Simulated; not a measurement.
Working through a breakdown of dispersion, smearing and cutoff terms of Ni3Sn, space group Pm-3m

With the Python package of the program (0.2.0).

At the Python prompt:
```pycon
>>> import warnings
>>> import dft as az
>>> MESH = (5, 5, 5)
>>> FILLING = "cold"
>>> warnings.simplefilter("ignore", az.DeckWarning)
>>> lattice = az.Lattice.of(
...     (3.7349, 0.0, 0.0),
...     (0.0, 3.7349, 0.0),
...     (0.0, 0.0, 3.7349),
... )
>>> sites = [
...     ("Ni", (0.0, 0.5, 0.5)),
...     ("Ni", (0.5, 0.0, 0.5)),
...     ("Ni", (0.5, 0.5, 0.0)),
...     ("Sn", (0.0, 0.0, 0.0)),
... ]
>>> ni3sn = az.Crystal(lattice=lattice)
>>> for symbol, position in sites:
...     ni3sn = ni3sn.atom(symbol, position)
...
>>> ni3sn = ni3sn.moments(Ni=1.0)
>>> len(ni3sn.resolved().sites)
4
>>> base = (
...     ni3sn.calculation()
...     .kpoints(*MESH, shift=0.5)
...     .occupations(FILLING)
...     .spin("collinear")
... )
>>> with_term = base.functional("pbesol", dispersion="d3bjatm").basis(340).cutoff_correction(590).run(threads=1).report
RunWarning: the starting moments were not kept: the SCF closed with an absolute magnetisation of 3.1e-5 μB, where they sum to 3 μB in size (3 sites). That is at most 0.1 of that sum. Measured as dr2_m measures the in/out step, that magnetisation stands 7.9e-10 eV from none, at or under the dr2_threshold of 1.0e-7 eV: it is no larger than a step whose dr2_m would equal this threshold. The system [...]
>>> without = base.functional("pbesol").basis(340).run(threads=1).report
>>> finer = base.functional("pbesol").basis(590).run(threads=1).report
RunWarning: the starting moments were not kept: the SCF closed with an absolute magnetisation of 3.6e-4 μB, where they sum to 3 μB in size (3 sites). That is at most 0.1 of that sum. The system's moment may be that small; this SCF shows only that its start led to no larger one. To try another start: change the starting moments (crystal.atoms[].spin, magnetization.per_species, [...]
>>> removed = az.free_energy_without(with_term, az.EnergyTerm.DISPERSION)
>>> print(f"dispersion term            {with_term['components']['e_disp']:.5f} eV")
dispersion term            -1.60598 eV
>>> print(f"F less dispersion          {removed:.5f} eV, run without it {without['free_energy_ev']:.5f} eV")
F less dispersion          -23365.37931 eV, run without it -23365.37931 eV
>>> print(f"F less smearing term       {az.free_energy_without(without, az.EnergyTerm.SMEARING):.5f} eV")
F less smearing term       -23365.38728 eV
>>> print(f"estimated gain to 590 eV   {with_term['cutoff_correction']['energy_ev']:.5f} eV, found {finer['free_energy_ev'] - without['free_energy_ev']:.5f} eV")
estimated gain to 590 eV   -0.12350 eV, found -0.12034 eV
```

What to keep in mind:
- These settings explore the input space; cutoff and mesh may be short of convergence.
- The cutoff lies under the one recommended for these potentials in some of the runs.
- The SCF didn't keep the moments it started from (some shrank, vanished or turned); what is printed is the state reached.
- Dispersion corrections can be off by several per cent in the lattices of metals, and by several GPa in the pressure at a fixed cell.
- For a metal this k-point mesh is coarse: on a finer one energies can move by several to tens of meV an atom and pressures by half a GPa or more, differences at one mesh by less.
- The starting cell is as deposited in a crystallographic database; the results hold for this polymorph, which needn't be the stable one.
- Warnings are shown shortened and without file and line.
- The script silences the warnings on its input, which a real study should read.
- It ran for 14 s on 1 thread of Arm Neoverse V2, with other jobs on the host, peak memory 0.46 GiB.

(Lines on the test bed's own set-up are left out of the output.)
